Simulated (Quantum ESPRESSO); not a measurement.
# ZnS (Wurtzite-2H) (P6_3mc) in Quantum ESPRESSO: further runs

Aim: see how the results for ZnS (Wurtzite-2H) move with the level of theory and the settings. Levels: PBE, LDA. Tasks: Berry-phase polarisation.

Everything below comes from runs of Quantum ESPRESSO 7.5. Logs are shortened: lines on timing, memory, paths and dates and some standing lists are left out, and cuts for length are marked.

## (1) The crystal as given

The structure is hexagonal, space group P6_3mc (No. 186). The conventional cell has a = 3.811 Å, b = 3.811 Å, c = 6.234 Å, α = 90.00°, β = 90.00°, γ = 120.00°. Around Zn (site symmetry 3m) lie 4 S at 2.31 to 2.40 Å. S (site symmetry 3m) is surrounded by 4 Zn at 2.31 to 2.40 Å.

## (2) Berry-phase polarisation, PBE

File pw.in:

```
&CONTROL
  calculation = 'scf'
  prefix = 'pwscf'
  outdir = './tmp'
  pseudo_dir = './pseudo'
  tprnfor = .true.
  tstress = .true.
  disk_io = 'low'
/
&SYSTEM
  ibrav = 0
  A = 3.811
  nat = 4
  ntyp = 2
  ecutwfc = 36
  ecutrho = 216
  nbnd = 26
  occupations = 'smearing'
  smearing = 'fd'
  degauss = 0.00367493
/
&ELECTRONS
  conv_thr = 8d-10
  electron_maxstep = 120
  mixing_beta = 0.5
  diago_david_ndim = 3
/
ATOMIC_SPECIES
Zn    65.3800 Zn.GGA_PBE-JTH.UPF
S     32.0600 S.GGA_PBE-JTH.UPF
CELL_PARAMETERS alat
   1.0000000000    0.0000000000    0.0000000000
  -0.5000000000    0.8660254038    0.0000000000
   0.0000000000    0.0000000000    1.6357911309
ATOMIC_POSITIONS alat
Zn     0.5000000000    0.2886751346    0.8178955655
Zn    -0.0000000001    0.5773502692    0.0000000000
S      0.5000000000    0.2886751346    1.4476751509
S     -0.0000000001    0.5773502692    0.6297795854
K_POINTS automatic
3 3 2 0 0 0
```

File relax.in:

```
&CONTROL
  calculation = 'vc-relax'
  prefix = 'pwscf'
  outdir = './tmp'
  pseudo_dir = './pseudo'
  tprnfor = .true.
  tstress = .true.
  disk_io = 'low'
  nstep = 40
  forc_conv_thr = 0.0001
  etot_conv_thr = 1d-06
/
&SYSTEM
  ibrav = 0
  A = 3.811
  nat = 4
  ntyp = 2
  ecutwfc = 36
  ecutrho = 216
  nbnd = 26
  occupations = 'smearing'
  smearing = 'fd'
  degauss = 0.00367493
/
&ELECTRONS
  conv_thr = 8d-10
  electron_maxstep = 120
  mixing_beta = 0.5
  diago_david_ndim = 3
/
&IONS
  ion_dynamics = 'bfgs'
/
&CELL
  cell_dynamics = 'bfgs'
  press = 0
  press_conv_thr = 0.2
/
ATOMIC_SPECIES
Zn    65.3800 Zn.GGA_PBE-JTH.UPF
S     32.0600 S.GGA_PBE-JTH.UPF
CELL_PARAMETERS alat
   1.0000000000    0.0000000000    0.0000000000
  -0.5000000000    0.8660254038    0.0000000000
   0.0000000000    0.0000000000    1.6357911309
ATOMIC_POSITIONS alat
Zn     0.5000000000    0.2886751346    0.8178955655
Zn    -0.0000000001    0.5773502692    0.0000000000
S      0.5000000000    0.2886751346    1.4476751509
S     -0.0000000001    0.5773502692    0.6297795854
K_POINTS automatic
3 3 2 0 0 0
```

File scf2.in:

```
&CONTROL
  calculation = 'scf'
  prefix = 'pwscf'
  outdir = './tmp'
  pseudo_dir = './pseudo'
  tprnfor = .true.
  tstress = .true.
  disk_io = 'low'
/
&SYSTEM
  ibrav = 0
  A = 3.86333368
  nat = 4
  ntyp = 2
  ecutwfc = 36
  ecutrho = 216
  nbnd = 26
  occupations = 'fixed'
/
&ELECTRONS
  conv_thr = 1d-11
  electron_maxstep = 120
  mixing_beta = 0.5
  diago_david_ndim = 3
  startingpot = 'file'
  startingwfc = 'file'
/
ATOMIC_SPECIES
Zn    65.3800 Zn.GGA_PBE-JTH.UPF
S     32.0600 S.GGA_PBE-JTH.UPF
CELL_PARAMETERS alat
   1.0000000007    0.0000000000    0.0000000000
  -0.5000000003    0.8660254044    0.0000000000
   0.0000000000    0.0000000000    1.6197427239
ATOMIC_POSITIONS alat
Zn     0.5000000004    0.2886751348    0.8178897067
Zn    -0.0000000001    0.5773502696    0.0080183446
S      0.5000000004    0.2886751348    1.4254539661
S     -0.0000000001    0.5773502696    0.6155826041
K_POINTS automatic
3 3 2 0 0 0
```

File berry1.in:

```
&CONTROL
  calculation = 'nscf'
  prefix = 'pwscf'
  outdir = './tmp'
  pseudo_dir = './pseudo'
  disk_io = 'low'
  lberry = .true.
  gdir = 1
  nppstr = 8
/
&SYSTEM
  ibrav = 0
  A = 3.86333368
  nat = 4
  ntyp = 2
  ecutwfc = 36
  ecutrho = 216
  occupations = 'fixed'
/
&ELECTRONS
  conv_thr = 1d-10
  electron_maxstep = 120
  mixing_beta = 0.5
  diago_david_ndim = 3
/
ATOMIC_SPECIES
Zn    65.3800 Zn.GGA_PBE-JTH.UPF
S     32.0600 S.GGA_PBE-JTH.UPF
CELL_PARAMETERS alat
   1.0000000007    0.0000000000    0.0000000000
  -0.5000000003    0.8660254044    0.0000000000
   0.0000000000    0.0000000000    1.6197427239
ATOMIC_POSITIONS alat
Zn     0.5000000004    0.2886751348    0.8178897067
Zn    -0.0000000001    0.5773502696    0.0080183446
S      0.5000000004    0.2886751348    1.4254539661
S     -0.0000000001    0.5773502696    0.6155826041
K_POINTS automatic
8 3 2 0 0 0
```

File berry2.in:

```
&CONTROL
  calculation = 'nscf'
  prefix = 'pwscf'
  outdir = './tmp'
  pseudo_dir = './pseudo'
  disk_io = 'low'
  lberry = .true.
  gdir = 2
  nppstr = 8
/
&SYSTEM
  ibrav = 0
  A = 3.86333368
  nat = 4
  ntyp = 2
  ecutwfc = 36
  ecutrho = 216
  occupations = 'fixed'
/
&ELECTRONS
  conv_thr = 1d-10
  electron_maxstep = 120
  mixing_beta = 0.5
  diago_david_ndim = 3
/
ATOMIC_SPECIES
Zn    65.3800 Zn.GGA_PBE-JTH.UPF
S     32.0600 S.GGA_PBE-JTH.UPF
CELL_PARAMETERS alat
   1.0000000007    0.0000000000    0.0000000000
  -0.5000000003    0.8660254044    0.0000000000
   0.0000000000    0.0000000000    1.6197427239
ATOMIC_POSITIONS alat
Zn     0.5000000004    0.2886751348    0.8178897067
Zn    -0.0000000001    0.5773502696    0.0080183446
S      0.5000000004    0.2886751348    1.4254539661
S     -0.0000000001    0.5773502696    0.6155826041
K_POINTS automatic
3 8 2 0 0 0
```

File berry3.in:

```
&CONTROL
  calculation = 'nscf'
  prefix = 'pwscf'
  outdir = './tmp'
  pseudo_dir = './pseudo'
  disk_io = 'low'
  lberry = .true.
  gdir = 3
  nppstr = 8
/
&SYSTEM
  ibrav = 0
  A = 3.86333368
  nat = 4
  ntyp = 2
  ecutwfc = 36
  ecutrho = 216
  occupations = 'fixed'
/
&ELECTRONS
  conv_thr = 1d-10
  electron_maxstep = 120
  mixing_beta = 0.5
  diago_david_ndim = 3
/
ATOMIC_SPECIES
Zn    65.3800 Zn.GGA_PBE-JTH.UPF
S     32.0600 S.GGA_PBE-JTH.UPF
CELL_PARAMETERS alat
   1.0000000007    0.0000000000    0.0000000000
  -0.5000000003    0.8660254044    0.0000000000
   0.0000000000    0.0000000000    1.6197427239
ATOMIC_POSITIONS alat
Zn     0.5000000004    0.2886751348    0.8178897067
Zn    -0.0000000001    0.5773502696    0.0080183446
S      0.5000000004    0.2886751348    1.4254539661
S     -0.0000000001    0.5773502696    0.6155826041
K_POINTS automatic
3 3 8 0 0 0
```

Potentials or basis: JTH 2.0 PBE.

The run is started by

```
$ OMP_NUM_THREADS=1 pw.x -in pw.in > pw.out
$ OMP_NUM_THREADS=1 pw.x -in relax.in > relax.out
$ OMP_NUM_THREADS=1 pw.x -in scf2.in > scf2.out
$ OMP_NUM_THREADS=1 pw.x -in berry1.in > berry1.out
$ OMP_NUM_THREADS=1 pw.x -in berry2.in > berry2.out
$ OMP_NUM_THREADS=1 pw.x -in berry3.in > berry3.out
```

pw.out:

```text
This program is part of the open-source Quantum ESPRESSO suite
     for quantum simulation of materials; please cite
         "P. Giannozzi et al., J. Phys.:Condens. Matter 21 395502 (2009);
         "P. Giannozzi et al., J. Phys.:Condens. Matter 29 465901 (2017);
         "P. Giannozzi et al., J. Chem. Phys. 152 154105 (2020);
     in publications or presentations arising from this work. More details at

     file Zn.GGA_PBE-JTH.UPF: wavefunction(s)  0S 0P 0P 3D 0D renormalized
     file S.GGA_PBE-JTH.UPF: wavefunction(s)  3S 0S 3P 0P renormalized
     Message from routine setup:
     using ibrav=0 with symmetry is DISCOURAGED, use correct ibrav instead

     G-vector sticks info
     --------------------
     sticks:   dense  smooth     PW     G-vecs:    dense   smooth      PW
     Sum         769     511    163                28423    15399    2623

     Using Slab Decomposition

     bravais-lattice index     =            0
     lattice parameter (alat)  =       7.2017  a.u.
     unit-cell volume          =     529.1416 (a.u.)^3
     number of atoms/cell      =            4
     number of atomic types    =            2
     number of electrons       =        36.00
     number of Kohn-Sham states=           26
     kinetic-energy cutoff     =      36.0000  Ry
     charge density cutoff     =     216.0000  Ry
     scf convergence threshold =      8.0E-10
     mixing beta               =       0.5000
     number of iterations used =            8  plain     mixing
     Exchange-correlation= SLA PW PBX PBC
                           (   1   4   3   4   0   0   0)

     celldm(1)=   7.201746  celldm(2)=   0.000000  celldm(3)=   0.000000
     celldm(4)=   0.000000  celldm(5)=   0.000000  celldm(6)=   0.000000

     crystal axes: (cart. coord. in units of alat)
               a(1) = (   1.000000   0.000000   0.000000 )
               a(2) = (  -0.500000   0.866025   0.000000 )
               a(3) = (   0.000000   0.000000   1.635791 )

     reciprocal axes: (cart. coord. in units 2 pi/alat)
               b(1) = (  1.000000  0.577350 -0.000000 )
               b(2) = (  0.000000  1.154701  0.000000 )
               b(3) = (  0.000000 -0.000000  0.611325 )

     PseudoPot. # 1 for Zn read from file:
     Zn.GGA_PBE-JTH.UPF
     Pseudo is Projector augmented-wave + core cor, Zval = 12.0
     Generated using ATOMPAW code
     Shape of augmentation charge: SINC**2
     Using radial grid of 1049 points,  6 beta functions with:
                l(1) =   0
                l(2) =   0
                l(3) =   1
                l(4) =   1
                l(5) =   2
                l(6) =   2
     Q(r) pseudized with 0 coefficients

     PseudoPot. # 2 for S  read from file:
     S.GGA_PBE-JTH.UPF
     Pseudo is Projector augmented-wave + core cor, Zval =  6.0
     Generated using ATOMPAW code
     Shape of augmentation charge: SINC**2
     Using radial grid of  999 points,  4 beta functions with:
                l(1) =   0
                l(2) =   0
                l(3) =   1
                l(4) =   1
     Q(r) pseudized with 0 coefficients

     atomic species   valence    mass     pseudopotential
     Zn               12.00    65.38000     Zn( 1.00)
     S                 6.00    32.06000     S ( 1.00)

     12 Sym. Ops. (no inversion) found ( 6 have fractional translation)

   Cartesian axes

     site n.     atom                  positions (alat units)
         1        Zn     tau(   1) = (   0.5000000   0.2886751   0.8178956  )
         2        Zn     tau(   2) = (  -0.0000000   0.5773503   0.0000000  )
         3        S      tau(   3) = (   0.5000000   0.2886751   1.4476752  )
         4        S      tau(   4) = (  -0.0000000   0.5773503   0.6297796  )

     number of k points=     6  Fermi-Dirac smearing, width (Ry)=  0.0037
                       cart. coord. in units 2pi/alat
        k(    1) = (   0.0000000   0.0000000   0.0000000), wk =   0.1111111
        k(    2) = (   0.0000000   0.0000000  -0.3056625), wk =   0.1111111
        k(    3) = (   0.0000000   0.3849002   0.0000000), wk =   0.6666667
        k(    4) = (   0.0000000   0.3849002  -0.3056625), wk =   0.6666667
        k(    5) = (   0.3333333   0.5773503   0.0000000), wk =   0.2222222
        k(    6) = (   0.3333333   0.5773503  -0.3056625), wk =   0.2222222

     Dense  grid:    28423 G-vectors     FFT dimensions: (  36,  36,  60)

     Smooth grid:    15399 G-vectors     FFT dimensions: (  27,  27,  48)

     Check: negative core charge=   -0.000005

     Initial potential from superposition of free atoms

     starting charge      35.9996, renormalised to      36.0000

     negative rho (up, down):  1.068E-01 0.000E+00
     Starting wfcs are   52 randomized atomic wfcs

     Self-consistent Calculation

     iteration #  1     ecut=    36.00 Ry     beta= 0.50
     Davidson diagonalization with overlap
     ethr =  1.00E-02,  avg # of iterations =  6.3

     Threshold (ethr) on eigenvalues was too large:
     Diagonalizing with lowered threshold

     Davidson diagonalization with overlap
     ethr =  4.94E-04,  avg # of iterations =  3.0

     negative rho (up, down):  1.158E-01 0.000E+00

     total energy              =    -620.44272591 Ry
     estimated scf accuracy    <       0.17129801 Ry

     iteration #  2     ecut=    36.00 Ry     beta= 0.50
     Davidson diagonalization with overlap
     ethr =  4.76E-04,  avg # of iterations =  2.0

     negative rho (up, down):  1.179E-01 0.000E+00

     total energy              =    -620.47678879 Ry
     estimated scf accuracy    <       0.01043550 Ry

     iteration #  3     ecut=    36.00 Ry     beta= 0.50
     Davidson diagonalization with overlap
     ethr =  2.90E-05,  avg # of iterations =  4.7

     negative rho (up, down):  1.198E-01 0.000E+00

     total energy              =    -620.47666293 Ry
     estimated scf accuracy    <       0.00288402 Ry

     iteration #  4     ecut=    36.00 Ry     beta= 0.50
     Davidson diagonalization with overlap
     ethr =  8.01E-06,  avg # of iterations =  3.0
[... 28 lines left out ...]
     negative rho (up, down):  1.190E-01 0.000E+00

     total energy              =    -620.47706032 Ry
     estimated scf accuracy    <       0.00000006 Ry

     iteration #  8     ecut=    36.00 Ry     beta= 0.50
     Davidson diagonalization with overlap
     ethr =  1.57E-10,  avg # of iterations =  2.5

     negative rho (up, down):  1.190E-01 0.000E+00

     total energy              =    -620.47706034 Ry
     estimated scf accuracy    <          1.6E-09 Ry

     iteration #  9     ecut=    36.00 Ry     beta= 0.50
     Davidson diagonalization with overlap
     ethr =  4.57E-12,  avg # of iterations =  3.0

     negative rho (up, down):  1.190E-01 0.000E+00

     End of self-consistent calculation

          k = 0.0000 0.0000 0.0000 (  1919 PWs)   bands (ev):

    -6.5882  -5.6587   0.2015   0.2015   0.2662   0.2662   0.2696   0.6752
     0.6752   0.7538   0.7538   0.9135   1.4226   5.7486   5.7486   6.6007
     6.6007   6.6057   8.8230   9.5604  12.8583  12.8583  13.1634  14.1735
    14.1735  15.9022

          k = 0.0000 0.0000-0.3057 (  1906 PWs)   bands (ev):

    -6.1629  -6.1629   0.2271   0.2271   0.2271   0.2271   0.2991   0.2991
     0.7201   0.7201   0.7201   0.7201   3.8313   3.8313   6.1562   6.1562
     6.1562   6.1562  10.0793  10.0793  13.2892  13.2892  13.2892  13.2892
    13.4095  13.4095

          k = 0.0000 0.3849 0.0000 (  1934 PWs)   bands (ev):

    -5.9547  -5.3647   0.2100   0.3142   0.3305   0.4413   0.4548   0.6041
     0.6581   0.6993   0.7764   1.0544   1.9869   3.0453   3.5539   4.6537
     5.6575   5.8562  10.4095  10.7903  12.2296  13.3599  13.7798  15.0636
    15.2337  16.2296

          k = 0.0000 0.3849-0.3057 (  1938 PWs)   bands (ev):

    -5.6659  -5.6659   0.2197   0.2197   0.3751   0.3751   0.4453   0.4453
     0.7335   0.7335   0.7706   0.7706   2.5727   2.5727   4.9443   4.9443
     5.2111   5.2111  10.5305  10.5305  12.1169  12.1169  15.0532  15.0532
    15.2275  15.2275

          k = 0.3333 0.5774 0.0000 (  1965 PWs)   bands (ev):

    -5.3996  -5.3996   0.2687   0.4563   0.4563   0.5413   0.6490   0.6490
     0.6742   0.7023   0.9415   0.9415   2.2263   2.2263   2.7254   4.3834
     4.3834   4.3877  11.0545  12.4992  12.4992  14.4954  14.4954  14.5019
    16.1868  16.1868

          k = 0.3333 0.5774-0.3057 (  1920 PWs)   bands (ev):

    -5.3833  -5.3833   0.3877   0.3877   0.3966   0.3966   0.5871   0.5871
     0.6676   0.6676   1.0500   1.0500   1.8109   1.8109   3.4861   3.4861
     5.3470   5.3470  11.1112  11.1112  13.0700  13.0700  13.8896  13.8896
    16.3219  16.3219

     the Fermi energy is     7.7622 ev

!    total energy              =    -620.47706034 Ry
     total all-electron energy =      -620.477060 Ry
     estimated scf accuracy    <          2.5E-10 Ry
     smearing contrib. (-TS)   =      -0.00000000 Ry
     internal energy E=F+TS    =    -620.47706034 Ry

     The total energy is F=E-TS. E is the sum of the following terms:
     one-electron contribution =    -172.28062176 Ry
     hartree contribution      =      84.96349327 Ry
     xc contribution           =     -43.90130522 Ry
     ewald contribution        =    -184.34661109 Ry
     one-center paw contrib.   =    -304.91201555 Ry

     convergence has been achieved in   9 iterations

     negative rho (up, down):  1.190E-01 0.000E+00

     Forces acting on atoms (cartesian axes, Ry/au):

     atom    1 type  1   force =     0.00000000    0.00000000    0.01429914
     atom    2 type  1   force =     0.00000000    0.00000000    0.01429914
     atom    3 type  2   force =    -0.00000000    0.00000000   -0.01429914
     atom    4 type  2   force =     0.00000000   -0.00000000   -0.01429914

     Total force =     0.028598     Total SCF correction =     0.000027

     Computing stress (Cartesian axis) and pressure

     negative rho (up, down):  1.190E-01 0.000E+00
          total   stress  (Ry/bohr**3)                   (kbar)     P=       24.37
   0.00024733   0.00000000   0.00000000           36.38        0.00        0.00
  -0.00000000   0.00024733   0.00000000           -0.00       36.38        0.00
  -0.00000000  -0.00000000   0.00000228           -0.00       -0.00        0.34

=------------------------------------------------------------------------------=
   JOB DONE.
=------------------------------------------------------------------------------=
```

Wall time 4.9 min (1 thread of Arm Neoverse V1, shared host); peak memory 0.15 GiB.

Results:

- Free energy: -8442.0752 eV
- Band gap on the k mesh: 2.06 eV, direct

Berry-phase polarisation along the lattice vectors (C/m²): 0.000, 0.000, 0.625; quanta: 1.531, 1.531, 2.479

Berry phases in units of 2π:
```csv
direction,ionic,electronic,their sum is defined modulo
a1,0.000,0.000,2
a2,0.000,0.000,2
a3,-0.321,0.825,2
```

Caveat: the k mesh is coarse (spacing up to 0.63 Å⁻¹), so the values aren't converged; the cutoff is too short for stress, so the log's stress isn't used; the cutoff is low for these files, which shifts pressure and relaxed volume; the cutoff lies well under what these potentials need, so the values aren't converged; with symmetry on, the polarisation can be off by several percent.

(Part 1 of 3 ends here.)
